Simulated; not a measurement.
Level of theory: DFT PBE, scalar-relativistic, plane waves, PAW. All cells share a 420 eV cutoff and Γ-centred k meshes spaced at most about 0.3 Å⁻¹ (about 0.25 or finer for metals, 2π included). No spin polarisation.

Each guess is relaxed in cell and atoms at zero pressure, on a coarse mesh first where it starts far from rest and then on a converged one. The steps can't lower the symmetry of the start, but it can rise. Energies are static (0 K, no zero-point motion).

This guess for TiGe₂ isn't its lowest structure:

```yaml
crystal:
  lattice:
    - [4.82115, 0.00000, 0.00000]
    - [-2.41058, 4.17524, 0.00000]
    - [0.00000, 0.00000, 6.09602]
  atoms:
    - { symbol: Ti, position: [0.33333, 0.66667, 0.25000] }
    - { symbol: Ti, position: [0.66667, 0.33333, 0.75000] }
    - { symbol: Ge, position: [0.33333, 0.66667, 0.75000] }
    - { symbol: Ge, position: [0.66667, 0.33333, 0.25000] }
    - { symbol: Ge, position: [0.00000, 0.00000, 0.00000] }
    - { symbol: Ge, position: [0.00000, 0.00000, 0.50000] }
```

Task: What does it relax into?

Result: P6_3/mmc at 20.5 Å³/atom → P6_3/mmc (Ni2In type) at 17.2 Å³/atom. Conventional cell: a = 4.760 Å, c = 5.260 Å. Around Ti lie 5 Ge at 2.63–2.75 Å and 6 Ge at 3.05 Å; around Ge on a site of symmetry -6m2 lie 5 Ti at 2.63–2.75 Å and 6 Ge at 3.05 Å; Ge on a site of symmetry -3m has 2 Ge at 2.63 Å, 6 Ge at 3.05 Å and 6 Ti at 3.05 Å.

```yaml
crystal:
  lattice:
    - [4.76002, 0.00000, 0.00000]
    - [-2.38001, 4.12230, 0.00000]
    - [0.00000, 0.00000, 5.25956]
  atoms:
    - { symbol: Ti, position: [0.33333, 0.66667, 0.25000] }
    - { symbol: Ti, position: [0.66667, 0.33333, 0.75000] }
    - { symbol: Ge, position: [0.33333, 0.66667, 0.75000] }
    - { symbol: Ge, position: [0.66667, 0.33333, 0.25000] }
    - { symbol: Ge, position: [0.00000, 0.00000, 0.00000] }
    - { symbol: Ge, position: [0.00000, 0.00000, 0.50000] }
```

Task: How far does this end lie above the lowest form of TiGe₂ relaxed in the same way, and what is that form?

Result: It lies 0.38 eV/atom above the lowest of the 12 forms computed, a structure that the Crystallography Open Database (COD) lists. Space group Fddd (No. 70), orthorhombic, a = 5.071 Å, b = 8.661 Å, c = 8.828 Å. Around Ti lie 4 Ge at 2.64 Å, 6 Ge at 2.87–2.93 Å and 4 Ti at 3.34 Å; around Ge lie 2 Ti at 2.64 Å, 2 Ge at 2.66 Å, 3 Ti at 2.87–2.93 Å, 3 Ge at 2.90–2.92 Å and 4 Ge at 3.34 Å. That form has 16.2 Å³/atom and no gap on its mesh, nor has the guess's end. Counting Ge atoms around Ti (those within 1.25 times the shortest such distance or 1.15 times the sum of covalent radii; a plus sign parts nearer from farther groups), the guess's end has Ti 5+6 and the lowest form has Ti 10. The guess's end holds Ge–Ge chains (shortest 2.63 Å); in the lowest form the shortest Ge–Ge distance is 2.66 Å, near bonding range too.

Some candidate types were left out of the draw beforehand, so a known form may be missing.
